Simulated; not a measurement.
## Property card for Nb2CS2

The calculation used DFT PBE+D3(BJ), scalar-relativistic, plane waves, PAW.

Cutoff 420 eV; k points 12×12×12 on the computed 5-atom cell (Γ-centred); Gaussian smearing, width 0.10 eV; no spin polarisation.

The structure is relaxed at this level of theory with its symmetry kept. Whether it is the stable form of this composition wasn't checked.

The structure is trigonal, space group R-3m (No. 166). Conventional cell: a = 3.254 Å, b = 3.254 Å, c = 24.992 Å, α = 90.00°, β = 90.00°, γ = 120.00°. Around Nb (site symmetry 3m) lie 3 C at 2.22 Å and 3 S at 2.49 Å. C (site symmetry -3m) has 6 Nb at 2.22 Å as nearest neighbours. S (site symmetry 3m) is surrounded by 3 Nb at 2.49 Å.

```
Volume per atom                                   : 15.27 Å³
Kohn–Sham band gap                                : none (metal)
Density of states at the Fermi level              : 1.38 states/eV per cell
Löwdin character within 0.5 eV of the Fermi level : Nb 4d 56 %, S 3p 33 %, C 2p 8 %
Bader charges (e)                                 : Nb (2 in the cell) 1.69, C (1 in the cell) -1.80, S (2 in the cell) -0.79
```

Run times: 9 of the runs behind this (inputs of 5 atoms) took 59 s to 2.2 min of wall time each (median 2 min), on one thread of Intel Xeon Platinum 8488C (Sapphire Rapids), where recorded. Some hosts were shared, so the times are rough. The program was a development build.
